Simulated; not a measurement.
Input file:

```yaml
crystal:
  lattice:
    - [1.5930719028, 0.9197604919, 5.9131665027]
    - [-1.5930719028, 0.9197604919, 5.9131665027]
    - [0.0, -1.8395209838, 5.9131665027]
  atoms:
    - { symbol: Mo, position: [0.3330869548, 0.3330869548, 0.3330869548] }
    - { symbol: Se, position: [0.7597856895, 0.7597856895, 0.7597856895] }
    - { symbol: Se, position: [0.5733606891, 0.5733606891, 0.5733606891] }
basis:
  ecutwfc: 420
kpoints:
  mp_grid: { grid: [9, 9, 9] }
hamiltonian:
  xc: pbe
  dispersion: d3bj
scf:
  occupations: { method: gaussian, width: 0.02 }
output:
  forces: true
  stress: true
  eigenvalues: true
relax:
  adjacent_minimum: "off"
  f_tol: 0.01
  max_steps: 30
  cell: { stress_tol: 0.1, fix: [volume] }
```

Command:
```bash
dft run input.yaml --threads 1 --pin off --max-ram 2560MiB --backend cpu --events-out ev --progress --plain --runs-dir out
```

Theory: DFT PBE+D3(BJ), scalar-relativistic, plane waves, PAW.

Part of what the program printed, abridged:

```
Pseudopotentials: kind: paw
Pseudopotential: Mo, paw, valence charge 14, recommended cutoff 420 eV (normal)
Pseudopotential: Se, paw, valence charge 16, recommended cutoff 420 eV (normal)
Functional definition: PBE
Crystal: 3 atoms, lattice volume = 51.985 Å³
Basis set: ecut = 420 eV, 1027 PW (Γ), FFT grids on a1−a3, a2−a3, a3, exchange–correlation on 48×48×90 points (8 copies of the dense FFT grid, shifted against one another)
Bands: 28, of which v1, the nominal top of the filled ones, is band 23 counted from 1 (22 counted from 0)
Symmetry: 6 space group operations
Space group: R3m (ITA 160), of the structure as read, at distance tolerance 3.7e-5 Å
k-points: 85 of 729 (time reversal used)
Initial density: superposition of atomic densities (neutral atoms: chi_scale 0, normalization atom), corrected by the library's trained network
Initial wavefunctions: pseudopotential atomic-orbital guess
Functional: x = pbe(κ = 0.804, μ = 0.21951497), c = pbe(β = 0.06672455)
SCF iter   1: F=—  HF=-15897.373515 eV  |F-HF|=—  |Δ(HF+E_count)|=         —  Δρ=6.07e-3  dr2=1.58e-2  ethr=1.77e-3  ⟨swp⟩=6.1  Hψ=9552  notcnv=0
SCF iter   2: F=—  HF=-15897.377071 eV  |F-HF|=—  |Δ(HF+E_count)|=   3.56e-3  Δρ=3.06e-3  dr2=1.98e-3  ethr=3.43e-5  ⟨swp⟩=2.0  Hψ=3903  notcnv=0  defer=85
SCF iter   3: F=—  HF=-15897.378479 eV  |F-HF|=—  |Δ(HF+E_count)|=   1.41e-3  Δρ=9.23e-4  dr2=6.28e-4  ethr=4.31e-6  ⟨swp⟩=2.0  Hψ=3398  notcnv=0  defer=85
SCF iter   4: F=—  HF=-15897.378503 eV  |F-HF|=—  |Δ(HF+E_count)|=   2.40e-5  Δρ=1.43e-4  dr2=3.60e-6  ethr=1.37e-6  ⟨swp⟩=2.0  Hψ=3028  notcnv=0  defer=85
SCF iter   5: F=—  HF=-15897.378504 eV  |F-HF|=—  |Δ(HF+E_count)|=   6.58e-7  Δρ=3.07e-5  dr2=2.04e-7  ethr=7.83e-9  ⟨swp⟩=2.2  Hψ=3451  notcnv=0  defer=85
SCF iter   6: F=-15897.378504 eV  HF=-15897.378504 eV  |F-HF|=6.75e-10  |Δ(HF+E_count)|=   2.00e-7  Δρ=5.19e-6  dr2=9.49e-9  ethr=2.17e-10  ⟨swp⟩=8.6  Hψ=10262  notcnv=0
SCF 1 converged in 6 iterations: F = -15897.378504 eV  dr2 = 9.49e-9
relax step   1: F+E_penalty+E_count = -15897.37850425 eV  Δ(F+E_penalty+E_count) = +0.000e0 eV  max|allowed force component| = 5.201e-1 eV/Å  Δτ_max = 0.0000 Å  P = +12.991 GPa  Ω = 51.985 Å³  fix = [volume]  reactions: volume +12.991 GPa (6 SCF iters, dr2 threshold 1.00e-7 eV, accepted)
Initial density: handed on by an earlier stage of this run
Initial wavefunctions: those handed on with the density
SCF iter   1: F=—  HF=-15897.379152 eV  |F-HF|=—  |Δ(HF+E_count)|=         —  Δρ=4.69e-3  dr2=9.52e-3  ethr=2.24e-5  ⟨swp⟩=1.5  Hψ=11491  notcnv=0
SCF iter   2: F=—  HF=-15897.376970 eV  |F-HF|=—  |Δ(HF+E_count)|=   2.18e-3  Δρ=1.78e-3  dr2=2.18e-3  ethr=2.07e-5  ⟨swp⟩=2.1  Hψ=3479  notcnv=0
SCF iter   3: F=—  HF=-15897.376868 eV  |F-HF|=—  |Δ(HF+E_count)|=   1.03e-4  Δρ=5.88e-4  dr2=1.55e-4  ethr=4.74e-6  ⟨swp⟩=2.0  Hψ=3302  notcnv=0
SCF iter   4: F=—  HF=-15897.376876 eV  |F-HF|=—  |Δ(HF+E_count)|=   7.86e-6  Δρ=1.91e-4  dr2=1.99e-5  ethr=3.38e-7  ⟨swp⟩=3.0  Hψ=4512  notcnv=0
SCF iter   5: F=—  HF=-15897.376880 eV  |F-HF|=—  |Δ(HF+E_count)|=   4.23e-6  Δρ=2.97e-5  dr2=3.63e-7  ethr=4.33e-8  ⟨swp⟩=2.1  Hψ=2817  notcnv=0
SCF iter   6: F=-15897.376880 eV  HF=-15897.376880 eV  |F-HF|=8.89e-9  |Δ(HF+E_count)|=   9.01e-8  Δρ=7.69e-6  dr2=1.48e-8  ethr=6.52e-10  ⟨swp⟩=5.0  Hψ=9954  notcnv=0
SCF 2 converged in 6 iterations: F = -15897.376880 eV  dr2 = 1.48e-8
relax step   2: F+E_penalty+E_count = -15897.37687973 eV  Δ(F+E_penalty+E_count) = +1.625e-3 eV  max|allowed force component| = 5.423e-1 eV/Å  Δτ_max = 0.0569 Å  P = +8.308 GPa  Ω = 51.985 Å³  energy of the carried Pulay correction = -1.480e-18 eV  fix = [volume]  (6 SCF iters, dr2 threshold 3.00e-7 eV, rejected (line search))
SCF iter   1: F=—  HF=-15897.392049 eV  |F-HF|=—  |Δ(HF+E_count)|=         —  Δρ=2.45e-3  dr2=2.71e-3  ethr=5.60e-6  ⟨swp⟩=2.5  Hψ=11969  notcnv=0
SCF iter   2: F=—  HF=-15897.391472 eV  |F-HF|=—  |Δ(HF+E_count)|=   5.77e-4  Δρ=9.33e-4  dr2=5.70e-4  ethr=5.60e-6  ⟨swp⟩=2.0  Hψ=3420  notcnv=0
SCF iter   3: F=—  HF=-15897.391450 eV  |F-HF|=—  |Δ(HF+E_count)|=   2.15e-5  Δρ=2.76e-4  dr2=4.16e-5  ethr=1.24e-6  ⟨swp⟩=2.0  Hψ=2947  notcnv=0
SCF iter   4: F=—  HF=-15897.391449 eV  |F-HF|=—  |Δ(HF+E_count)|=   1.06e-6  Δρ=9.87e-5  dr2=5.30e-6  ethr=9.05e-8  ⟨swp⟩=3.0  Hψ=4291  notcnv=0
SCF iter   5: F=—  HF=-15897.391450 eV  |F-HF|=—  |Δ(HF+E_count)|=   5.11e-7  Δρ=2.08e-5  dr2=1.98e-7  ethr=1.15e-8  ⟨swp⟩=2.1  Hψ=2856  notcnv=0
SCF iter   6: F=—  HF=-15897.391450 eV  |F-HF|=—  |Δ(HF+E_count)|=   3.35e-7  Δρ=4.23e-6  dr2=5.39e-9  ethr=4.30e-10  ⟨swp⟩=2.0  Hψ=4232  notcnv=0
SCF iter   7: F=—  HF=-15897.391450 eV  |F-HF|=—  |Δ(HF+E_count)|=  3.33e-10  Δρ=9.43e-7  dr2=2.71e-10  ethr=1.17e-11  ⟨swp⟩=2.0  Hψ=3908  notcnv=0
SCF iter   8: F=-15897.391450 eV  HF=-15897.391450 eV  |F-HF|=9.09e-12  |Δ(HF+E_count)|=  1.27e-10  Δρ=1.90e-7  dr2=2.22e-11  ethr=1.00e-12  ⟨swp⟩=4.0  Hψ=8202  notcnv=0
SCF 3 converged in 8 iterations: F = -15897.391450 eV  dr2 = 2.22e-11
relax step   3: F+E_penalty+E_count = -15897.39144998 eV  Δ(F+E_penalty+E_count) = -1.295e-2 eV  max|allowed force component| = 2.234e-2 eV/Å  Δτ_max = 0.0275 Å  P = +10.546 GPa  Ω = 51.985 Å³  energy of the carried Pulay correction = -4.439e-18 eV  fix = [volume]  reactions: volume +10.546 GPa (8 SCF iters, accepted)
SCF iter   1: F=—  HF=-15897.391474 eV  |F-HF|=—  |Δ(HF+E_count)|=         —  Δρ=2.35e-4  dr2=5.60e-5  ethr=1.21e-7  ⟨swp⟩=2.9  Hψ=11412  notcnv=0
SCF iter   2: F=—  HF=-15897.391467 eV  |F-HF|=—  |Δ(HF+E_count)|=   6.92e-6  Δρ=9.96e-5  dr2=4.02e-6  ethr=1.21e-7  ⟨swp⟩=2.0  Hψ=2942  notcnv=0
SCF iter   3: F=—  HF=-15897.391466 eV  |F-HF|=—  |Δ(HF+E_count)|=   3.96e-7  Δρ=3.82e-5  dr2=1.08e-6  ethr=8.75e-9  ⟨swp⟩=2.1  Hψ=3205  notcnv=0
SCF iter   4: F=-15897.391466 eV  HF=-15897.391466 eV  |F-HF|=3.66e-9  |Δ(HF+E_count)|=   5.90e-8  Δρ=1.03e-5  dr2=2.87e-8  ethr=2.35e-9  ⟨swp⟩=2.0  Hψ=2937  notcnv=0
SCF iter   5: F=-15897.391466 eV  HF=-15897.391466 eV  |F-HF|=1.31e-10  |Δ(HF+E_count)|=   8.63e-9  Δρ=1.65e-6  dr2=7.18e-10  ethr=6.24e-11  ⟨swp⟩=2.0  Hψ=3182  notcnv=0
SCF iter   6: F=-15897.391466 eV  HF=-15897.391466 eV  |F-HF|=6.18e-11  |Δ(HF+E_count)|=  8.73e-11  Δρ=3.36e-7  dr2=6.21e-11  ethr=1.56e-12  ⟨swp⟩=1.1  Hψ=7039  notcnv=0
SCF 4 converged in 6 iterations: F = -15897.391466 eV  dr2 = 6.21e-11
relax step   4: F+E_penalty+E_count = -15897.39146624 eV  Δ(F+E_penalty+E_count) = -1.626e-5 eV  max|allowed force component| = 4.974e-3 eV/Å  Δτ_max = 0.0004 Å  P = +10.596 GPa  Ω = 51.985 Å³  energy of the carried Pulay correction = -7.399e-18 eV  fix = [volume]  reactions: volume +10.596 GPa (6 SCF iters, dr2 threshold 1.16e-7 eV, accepted)
SCF iter   1: F=—  HF=-15897.391511 eV  |F-HF|=—  |Δ(HF+E_count)|=         —  Δρ=1.22e-4  dr2=1.38e-5  ethr=2.91e-8  ⟨swp⟩=2.8  Hψ=11162  notcnv=0
SCF iter   2: F=—  HF=-15897.391512 eV  |F-HF|=—  |Δ(HF+E_count)|=   4.39e-7  Δρ=5.14e-5  dr2=1.20e-6  ethr=2.91e-8  ⟨swp⟩=2.0  Hψ=2878  notcnv=0
SCF iter   3: F=—  HF=-15897.391511 eV  |F-HF|=—  |Δ(HF+E_count)|=   8.86e-8  Δρ=1.73e-5  dr2=2.89e-7  ethr=2.60e-9  ⟨swp⟩=2.0  Hψ=3000  notcnv=0
SCF iter   4: F=-15897.391511 eV  HF=-15897.391511 eV  |F-HF|=6.31e-10  |Δ(HF+E_count)|=   2.36e-8  Δρ=5.09e-6  dr2=8.16e-9  ethr=6.29e-10  ⟨swp⟩=2.0  Hψ=2961  notcnv=0
SCF iter   5: F=-15897.391511 eV  HF=-15897.391511 eV  |F-HF|=5.64e-11  |Δ(HF+E_count)|=   2.22e-9  Δρ=9.93e-7  dr2=2.92e-10  ethr=1.77e-11  ⟨swp⟩=2.3  Hψ=3529  notcnv=0
SCF iter   6: F=-15897.391511 eV  HF=-15897.391511 eV  |F-HF|=2.18e-11  |Δ(HF+E_count)|=  3.09e-11  Δρ=1.60e-7  dr2=1.78e-11  ethr=1.00e-12  ⟨swp⟩=1.3  Hψ=6943  notcnv=0
SCF 5 converged in 6 iterations: F = -15897.391511 eV  dr2 = 1.78e-11
relax step   5: F+E_penalty+E_count = -15897.39151144 eV  Δ(F+E_penalty+E_count) = -4.520e-5 eV  max|allowed force component| = 3.737e-4 eV/Å  Δτ_max = 0.0006 Å  P = +10.604 GPa  Ω = 51.985 Å³  fix = [volume]  reactions: volume +10.604 GPa (6 SCF iters, dr2 threshold 7.55e-8 eV, accepted)
Initial wavefunctions: pseudopotential atomic-orbital guess (no wavefunctions were taken with the density)
SCF iter   1: F=—  HF=-15897.391376 eV  |F-HF|=—  |Δ(HF+E_count)|=         —  Δρ=1.98e-4  dr2=4.22e-7  ethr=1.35e-7  ⟨swp⟩=3.3  Hψ=15253  notcnv=0
SCF iter   2: F=—  HF=-15897.391476 eV  |F-HF|=—  |Δ(HF+E_count)|=   9.96e-5  Δρ=9.89e-5  dr2=1.05e-7  ethr=9.18e-10  ⟨swp⟩=2.0  Hψ=3341  notcnv=0
SCF iter   3: F=—  HF=-15897.391508 eV  |F-HF|=—  |Δ(HF+E_count)|=   3.22e-5  Δρ=1.04e-6  dr2=1.36e-9  ethr=2.29e-10  ⟨swp⟩=2.0  Hψ=2561  notcnv=0
SCF iter   4: F=-15897.391508 eV  HF=-15897.391508 eV  |F-HF|=1.46e-11  |Δ(HF+E_count)|=   1.30e-9  Δρ=3.05e-7  dr2=5.04e-11  ethr=2.95e-12  ⟨swp⟩=2.1  Hψ=3511  notcnv=0
SCF iter   5: F=-15897.391508 eV  HF=-15897.391508 eV  |F-HF|=7.28e-12  |Δ(HF+E_count)|=    0.00e0  Δρ=1.31e-7  dr2=1.31e-11  ethr=1.00e-12  ⟨swp⟩=1.0  Hψ=2381  notcnv=0
SCF iter   6: F=-15897.391508 eV  HF=-15897.391508 eV  |F-HF|=1.82e-12  |Δ(HF+E_count)|=  3.64e-12  Δρ=1.88e-8  dr2=1.48e-13  ethr=1.00e-12  ⟨swp⟩=1.0  Hψ=2380  notcnv=0
SCF iter   7: F=-15897.391508 eV  HF=-15897.391508 eV  |F-HF|=3.64e-12  |Δ(HF+E_count)|=  3.64e-12  Δρ=7.56e-9  dr2=2.62e-14  ethr=1.00e-12  ⟨swp⟩=1.0  Hψ=2380  notcnv=0
SCF iter   8: F=-15897.391508 eV  HF=-15897.391508 eV  |F-HF|=1.82e-12  |Δ(HF+E_count)|=  1.82e-12  Δρ=1.51e-9  dr2=2.36e-15  ethr=1.00e-12  ⟨swp⟩=1.2  Hψ=5318  notcnv=0
SCF 6 converged in 8 iterations: F = -15897.391508 eV  dr2 = 2.36e-15
SCF converged after 8 iterations
Free energy (F): -15897.391508 eV
Harris-Foulkes:  -15897.391508 eV  (|F-HF|=1.82e-12)
Internal energy: -15897.391508 eV  (E = F + TS)
E sigma→0 (E₀):  -15897.391508 eV
Fermi energy:    15.912296 eV
--- Per-component energies (eV) ---
  E_band       = -687.068707
  E_kinetic    = 686.291937
  E_local      = -5020.649287  (includes V_loc(G=0)·N_el)
  E_nonlocal   = -1047.661419
  E_hartree    = 2415.952597
  E_xc         = -395.833094
  E_vxc        = -430.739282  (∫ρ·V_xc dr)
  E_paw        = -7024.085677  (= ΣΔE_a)
  E_vpaw       = 293.785307  (= ΣTr[D̂ρ^β])
  E_aug_tail   = -0.001157  (compensation charges beyond the density's cutoff)
  E_ewald      = -5509.760549
  E_disp       = -1.644859  (pairwise vdW)
  E_smearing   =  0.000000  (= −TS)
--- Forces (eV/Å), atoms counted from 1 ---
  atom   1  Mo     0.00000000     0.00000000    -0.00037269
  atom   2  Se     0.00000000     0.00000000     0.00004978
  atom   3  Se     0.00000000     0.00000000     0.00032294
--- Stress (GPa, compression-positive) ---
       10.600530       0.000000       0.000000
        0.000000      10.600530       0.000000
        0.000000       0.000000      10.610390
  P = ⅓ Tr σ = 10.6038 GPa (106.038 kbar)
--- Band table (eV; the first three rows and the last of 85) ---
  k-point 0: bands = ["-45.7526", "-32.5657", "-32.5657", "-32.5617", "-32.5617", "-32.5427", "-32.5427", "-32.5339", "-32.5316", "-32.5316", "-32.5198", "-19.9923", "-19.6938", "-19.6938", "-0.3566", "1.8180", "7.9495", "12.8531", "12.8531", "13.8292", "13.8292", "13.8425", "15.5291", "17.7820", "17.7820", "18.5227", "18.5227", "21.3268"]
  k-point 1: bands = ["-45.7484", "-32.5657", "-32.5649", "-32.5617", "-32.5609", "-32.5430", "-32.5428", "-32.5337", "-32.5317", "-32.5316", "-32.5195", "-19.9825", "-19.7376", "-19.7036", "-0.1528", "1.8918", "8.1982", "12.3867", "13.0533", "13.2190", "13.5063", "13.9102", "15.2647", "17.5996", "17.8539", "17.9429", "18.3437", "22.2471"]
  k-point 2: bands = ["-45.7377", "-32.5657", "-32.5631", "-32.5616", "-32.5590", "-32.5437", "-32.5430", "-32.5336", "-32.5319", "-32.5314", "-32.5185", "-19.9577", "-19.8471", "-19.7284", "0.4198", "2.0980", "8.7924", "11.2915", "12.0488", "12.8422", "13.6023", "13.8794", "14.3106", "16.6621", "17.7312", "18.3883", "18.4495", "22.7191"]
  k-point 84: bands = ["-45.7484", "-32.5657", "-32.5650", "-32.5617", "-32.5609", "-32.5431", "-32.5430", "-32.5335", "-32.5316", "-32.5315", "-32.5195", "-19.9829", "-19.7376", "-19.7036", "0.5922", "0.7976", "10.3703", "10.9432", "12.2842", "12.9690", "13.6410", "13.8624", "15.2045", "17.6524", "17.6589", "17.9363", "18.5520", "22.4494"]
--- Relaxed structure (5 steps of the walk, 4 accepted, 1 SCFs on fresh bases) ---
  F+E_penalty+E_count = -15897.39150814 eV   max|allowed force component| = 3.727e-4 eV/Å   (the final SCF, on the basis selected at the relaxed cell)
  cell:  # Å, volume = 51.9854 Å³
    - [1.59640118, 0.92168265, 5.88852851]
    - [-1.59640118, 0.92168265, 5.88852851]
    - [0.0, -1.84336530, 5.88852851]
  atoms:
    - { symbol: Mo, position: [0.33305641, 0.33305641, 0.33305641] }
    - { symbol: Se, position: [0.76132752, 0.76132752, 0.76132752] }
    - { symbol: Se, position: [0.57184939, 0.57184939, 0.57184939] }
```

The relaxation met its thresholds.

It took 53 s on 1 thread of Arm Neoverse V2, with other jobs on the host, peak memory 0.38 GiB.